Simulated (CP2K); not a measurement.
# TlCl (Pm-3m) in CP2K: reference runs, part 2 of 2

CP2K 2026.2.

### 3 Single point, PBE (atoms moved at random, drawn with an rms of 0.05 Å)

tlcl_scf.inp reads:

```
&GLOBAL
  PROJECT tlcl_scf
  RUN_TYPE ENERGY_FORCE
  PRINT_LEVEL LOW
&END GLOBAL
&FORCE_EVAL
  METHOD QS
  STRESS_TENSOR ANALYTICAL
  &DFT
    BASIS_SET_FILE_NAME BASIS_MOLOPT_UZH
    POTENTIAL_FILE_NAME POTENTIAL_UZH
    &MGRID
      CUTOFF 450
      REL_CUTOFF 60
      NGRIDS 4
    &END MGRID
    &QS
      METHOD GPW
      EPS_DEFAULT 1.0E-10
    &END QS
    &KPOINTS
      SCHEME MONKHORST-PACK 7 7 7
      GAMMA_CENTERED T
      SYMMETRY T
      SYMMETRY_BACKEND SPGLIB
    &END KPOINTS
    &SCF
      SCF_GUESS ATOMIC
      EPS_SCF 1.0E-6
      MAX_SCF 100
      ADDED_MOS 10
      CHOLESKY OFF
      EPS_EIGVAL 1.0E-7
      &DIAGONALIZATION ON
        ALGORITHM STANDARD
      &END DIAGONALIZATION
      &MIXING ON
        METHOD BROYDEN_MIXING
        ALPHA 0.4
        BETA 1.5
        NBUFFER 8
      &END MIXING
      &SMEAR ON
        METHOD FERMI_DIRAC
        ELECTRONIC_TEMPERATURE 580.23
      &END SMEAR
    &END SCF
    &XC
      &XC_FUNCTIONAL PBE
      &END XC_FUNCTIONAL
    &END XC
    &PRINT
      &KPOINTS ON
      &END KPOINTS
      &MULLIKEN ON
      &END MULLIKEN
      &MO ON
        ENERGIES T
        OCCUPATION_NUMBERS T
        &EACH
          QS_SCF 0
        &END EACH
        ADD_LAST NUMERIC
      &END MO
      &LOWDIN ON
      &END LOWDIN
      &HIRSHFELD ON
        SHAPE_FUNCTION DENSITY
      &END HIRSHFELD
    &END PRINT
  &END DFT
  &SUBSYS
    &CELL
      A 3.8340000000 0.0000000000 0.0000000000
      B 0.0000000000 3.8340000000 0.0000000000
      C 0.0000000000 0.0000000000 3.8340000000
      PERIODIC XYZ
    &END CELL
    &COORD
      Tl  -0.0386237160 0.0328037040 0.0561719340
      Cl  1.9071044460 1.9440488700 1.9030634100
    &END COORD
    &KIND Tl
      BASIS_SET TZVP-MOLOPT-PBE-GTH-q13
      POTENTIAL GTH-PBE-q13
    &END KIND
    &KIND Cl
      BASIS_SET TZVP-MOLOPT-PBE-GTH-q7
      POTENTIAL GTH-PBE-q7
    &END KIND
    &PRINT
      &ATOMIC_COORDINATES ON
      &END ATOMIC_COORDINATES
      &CELL ON
      &END CELL
      &SYMMETRY ON
      &END SYMMETRY
    &END PRINT
  &END SUBSYS
  &PRINT
    &FORCES ON
    &END FORCES
    &STRESS_TENSOR ON
    &END STRESS_TENSOR
  &END PRINT
&END FORCE_EVAL
```

Potentials or basis: POTENTIAL_UZH Tl GTH-PBE-q13, Cl GTH-PBE-q7; TZVP-MOLOPT-PBE-GTH basis.

The run is started by

```bash
$ OMP_NUM_THREADS=1 cp2k.psmp -i tlcl_scf.inp -o tlcl_scf.out
```

tlcl_scf.out:

```text

 CP2K| version string:                                       CP2K version 2026.2
 CP2K| Input file name                                              tlcl_scf.inp

 GLOBAL| Force Environment number                                              1
 GLOBAL| Basis set file name                                    BASIS_MOLOPT_UZH
 GLOBAL| Potential file name                                       POTENTIAL_UZH
 GLOBAL| MM Potential file name                                     MM_POTENTIAL
 GLOBAL| Coordinate file name                                      __STD_INPUT__
 GLOBAL| Method name                                                        CP2K
 GLOBAL| Project name                                                   tlcl_scf
 GLOBAL| Run type                                                   ENERGY_FORCE
 GLOBAL| FFT library                                                       FFTW3
[... 6 lines left out ...]
 GLOBAL| Total number of message passing processes                             1
 GLOBAL| Number of threads for this process                                    1
 GLOBAL| CPU model name                                                  UNKNOWN

 CELL| Volume [angstrom^3]:                                            56.358098
 CELL| Vector a [angstrom]:       3.834     0.000     0.000   |a| =     3.834000
 CELL| Vector b [angstrom]:       0.000     3.834     0.000   |b| =     3.834000
 CELL| Vector c [angstrom]:       0.000     0.000     3.834   |c| =     3.834000
 CELL| Angle (b,c), alpha [degree]:                                    90.000000
 CELL| Angle (a,c), beta  [degree]:                                    90.000000
 CELL| Angle (a,b), gamma [degree]:                                    90.000000
 CELL| Numerically orthorhombic:                                             YES
 CELL| Periodicity                                                           XYZ

 CELL_REF| Volume [angstrom^3]:                                        56.358098
 CELL_REF| Vector a [angstrom     3.834     0.000     0.000   |a| =     3.834000
 CELL_REF| Vector b [angstrom     0.000     3.834     0.000   |b| =     3.834000
 CELL_REF| Vector c [angstrom     0.000     0.000     3.834   |c| =     3.834000
 CELL_REF| Angle (b,c), alpha [degree]:                                90.000000
 CELL_REF| Angle (a,c), beta  [degree]:                                90.000000
 CELL_REF| Angle (a,b), gamma [degree]:                                90.000000
 CELL_REF| Numerically orthorhombic:                                         YES
 CELL_REF| Periodicity                                                       XYZ

[... 8 lines left out ...]
 TOTAL NUMBERS AND MAXIMUM NUMBERS

  Total number of            - Atomic kinds:                                   2
                             - Atoms:                                          2
                             - Shell sets:                                     2
                             - Shells:                                        17
                             - Primitive Cartesian functions:                 10
                             - Cartesian basis functions:                     58
                             - Spherical basis functions:                     51

  Maximum angular momentum of- Orbital basis functions:                        3
                             - Local part of the GTH pseudopotential:          0
                             - Non-local part of the GTH pseudopotential:      4

 MODULE QUICKSTEP: ATOMIC COORDINATES IN ANGSTROM

   Atom Kind Element         X             Y             Z       Z(eff)     Mass
      1    1 Tl   81     -0.038624      0.032804      0.056172  13.0000 204.3833
      2    2 Cl   17      1.907104      1.944049      1.903063   7.0000  35.4530

 Crystal Symmetry Information
       International Symbol:                                                  P1
       Point Group Symbol:                                                     1
       Schoenflies Symbol:                                                  C1^1
[... 94 lines left out ...]
  ------------------------------------------------------------------------------
     1 NoMix/Diag. 0.40E+00     0.30503914       -64.9097320885 -6.49E+01
     2 Broy./Diag. 0.40E+00     0.03842825       -64.4602968225  4.49E-01
     3 Broy./Diag. 0.40E+00     0.10340422       -64.8326983073 -3.72E-01
     4 Broy./Diag. 0.40E+00     0.05347440       -65.0340845344 -2.01E-01
     5 Broy./Diag. 0.40E+00     0.02290398       -64.9347367017  9.93E-02
     6 Broy./Diag. 0.40E+00     0.00529754       -64.9606317600 -2.59E-02
     7 Broy./Diag. 0.40E+00     0.00403848       -64.9436553597  1.70E-02
     8 Broy./Diag. 0.40E+00     0.00068965       -64.9536897515 -1.00E-02
     9 Broy./Diag. 0.40E+00     0.00036767       -64.9520917421  1.60E-03
    10 Broy./Diag. 0.40E+00     0.00031459       -64.9524862552 -3.95E-04
    11 Broy./Diag. 0.40E+00     0.00006377       -64.9522402305  2.46E-04
    12 Broy./Diag. 0.40E+00     0.00004783       -64.9522570164 -1.68E-05
    13 Broy./Diag. 0.40E+00     0.00000340       -64.9522383341  1.87E-05
    14 Broy./Diag. 0.40E+00     0.00000301       -64.9522447185 -6.38E-06
    15 Broy./Diag. 0.40E+00     0.00000088       -64.9522436478  1.07E-06

  *** SCF run converged in    15 steps ***

  Electronic density on regular grids:        -19.9999999994        0.0000000006
  Core density on regular grids:               19.9999999979       -0.0000000021
  Total charge density on r-space grids:       -0.0000000015
  Total charge density g-space grids:          -0.0000000015

  Overlap energy of the core charge distribution:               0.00000000000000
  Self energy of the core charge distribution:               -120.38242157025044
  Core Hamiltonian energy:                                     33.27634425727405
  Hartree energy:                                              31.70920875704687
  Exchange-correlation energy:                                 -9.55537509191576
  Electronic entropic energy:                                  -0.00000000000005
  Fermi energy:                                                 0.15589576120116

  Total energy:                                               -64.95224364784534
  Total energy (extrapolated to T->0):                        -64.95224364784531

 MO| EIGENVALUES AND OCCUPATION NUMBERS FOR K POINT 1
 MO|
 MO|  Index      Eigenvalue [a.u.]        Eigenvalue [eV]             Occupation
 MO|      1              -0.372653             -10.140410               2.000000
 MO|      2              -0.246340              -6.703239               2.000000
 MO|      3              -0.246329              -6.702963               2.000000
 MO|      4              -0.245338              -6.675985               2.000000
 MO|      5              -0.237836              -6.471852               2.000000
 MO|      6              -0.237808              -6.471081               2.000000
[... 363 lines left out ...]
 MO|     19               0.770107              20.955665               0.000000
 MO|     20               0.795545              21.647885               0.000000
 MO| Sum:                                                              20.000000
 MO| E(Fermi):            0.155896 a.u.          4.242139 eV
 MO| Band gap:            0.186244 a.u.          5.067959 eV

 [... the levels of further k-points ...]

 !-----------------------------------------------------------------------------!
                     Mulliken Population Analysis

 #  Atom  Element  Kind  Atomic population                           Net charge
       1     Tl       1         12.515582                              0.484418
       2     Cl       2          7.484418                             -0.484418
 # Total charge                             20.000000                 -0.000000

 !-----------------------------------------------------------------------------!

 !-----------------------------------------------------------------------------!
                           Hirshfeld Charges

  #Atom  Element  Kind  Ref Charge     Population                    Net charge
      1       Tl     1      13.000         12.726                         0.274
      2       Cl     2       7.000          7.274                        -0.274

  Total Charge                                                            0.000
 !-----------------------------------------------------------------------------!

 LOWDIN POPULATION ANALYSIS

 #  Atom  Element  Kind  Atomic population                           Net charge
       1     Tl       1         13.540883                             -0.540883
       2     Cl       2          6.459117                              0.540883
 # Total charge                             20.000000                 -0.000000

 ENERGY| Total FORCE_EVAL ( QS ) energy [hartree]            -64.952242869275167

 FORCES| Atomic forces [hartree/bohr]
 FORCES|   Atom     x               y               z               |f|
 FORCES|      1  1.74076608E-04 -3.58400012E-05 -4.21044343E-04   4.57018063E-04
 FORCES|      2 -1.74869658E-04  3.49975949E-05  4.24184208E-04   4.60148314E-04
 FORCES| Sum    -7.93049732E-07 -8.42406388E-07  3.13986442E-06
 FORCES| Total atomic force                                       3.34624042E-06

 STRESS| Analytical stress tensor [bar]
 STRESS|                        x                   y                   z
 STRESS|      x        1.49913059675E+04  -1.21615793919E+01  -1.45040941797E+02
 STRESS|      y       -1.21615793919E+01   1.49808489121E+04   2.91487438193E+01
 STRESS|      z       -1.45040941797E+02   2.91487438193E+01   1.50462019926E+04
 STRESS| 1/3 Trace                                             1.50061189574E+04
 STRESS| Determinant                                           3.37878349377E+12

 STRESS| Eigenvectors and eigenvalues of the analytical stress tensor [bar]
 STRESS|                        1                   2                   3
 STRESS| Eigenvalues   1.48703453696E+04   1.49768414445E+04   1.51711700581E+04
 STRESS|      x           0.761615721745      0.166205268100     -0.626352377857
 STRESS|      y          -0.085618849215      0.983885146764      0.156969521363
 STRESS|      z           0.642347962595     -0.065922885510      0.763572699955
```

Hardware: 1 thread of Arm Neoverse V1, shared host.

What came out:

```
Free energy            : -1767.4404 eV
Pressure               : 1.5 GPa
Largest force          : 0.024 eV/Å
Band gap on the k mesh : 2.50 eV, indirect (least direct gap 2.51 eV)
Mulliken charges       : Tl +0.48; Cl -0.48 e
Hirshfeld charges      : Tl +0.27; Cl -0.27 e
```

Forces in eV/Å, atoms in the order of the input:
```
Tl   0.009 -0.002 -0.022
Cl  -0.009  0.002  0.022
```

Levels at points of the mesh, in eV from the valence-band top:
```tsv
k point	band 6	band 7	band 8	band 9	band 10	band 11	band 12	band 13	band 14	band 15
(0.00, 0.00, 0.00)	-9.50	-4.39	-1.37	-1.37	-1.36	7.76	7.91	7.95	8.24	8.40
```

Caveat: Mulliken charges move with the basis; spin-orbit coupling is left out, which as a rule narrows the gap of such compounds by several tenths of an eV; an odd mesh through Γ misses points on the zone boundary, where band edges often lie; the basis of atomic orbitals isn't converged, which shifts pressures, moduli and gaps.
